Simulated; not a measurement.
# Energy landscape near a YZn structure

These are results of an electronic-structure code, DFT PBE, scalar-relativistic, plane waves, PAW, not measurements.

Plane waves to 420 eV, a k mesh through Γ of 12×12×12 on the computed 2-atom cell and Gaussian smearing (0.10 eV); no spin polarisation.

Reference cell:

```yaml
crystal:
  lattice:
    - [0.00000, 2.96299, 2.96299]
    - [2.96299, 0.00000, 2.96299]
    - [2.96299, 2.96299, 0.00000]
  atoms:
    - { symbol: Y, position: [0.00000, 0.00000, 0.00000] }
    - { symbol: Zn, position: [0.50000, 0.50000, 0.50000] }
```

Each variant moves atoms of this cell by the vectors given, if any (Å), and then applies a symmetric strain (tensor components, Cartesian axes). The reference cell isn't relaxed at this level. Energies are per atom at zero smearing, counted from the lowest variant. Pressure is positive in compression.

1. strain (xx yy zz yz xz xy, %) -3.22 -3.22 -3.22 1.00 1.00 1.00
2. strain (xx yy zz yz xz xy, %) 1.93 1.93 -7.07 0.00 0.00 0.00; moves: Y1 (0.000, 0.000, 0.100); Zn2 (0.000, 0.000, -0.100)
3. strain (xx yy zz yz xz xy, %) 2.31 2.31 2.31 0.00 0.00 0.00

```csv
variant,ΔE (meV/atom),P (GPa),largest force (eV/Å),space group
1,19.0,6.04,0.00,R-3m
2,117.1,3.30,1.44,I4mm
3,0.0,-3.24,0.00,Fm-3m
```

Cost: 3 timed runs behind this (PBE single point; inputs of 2 atoms) took 2.7 to 7 s of wall time each, on one thread (processor not recorded). The program was a development build.
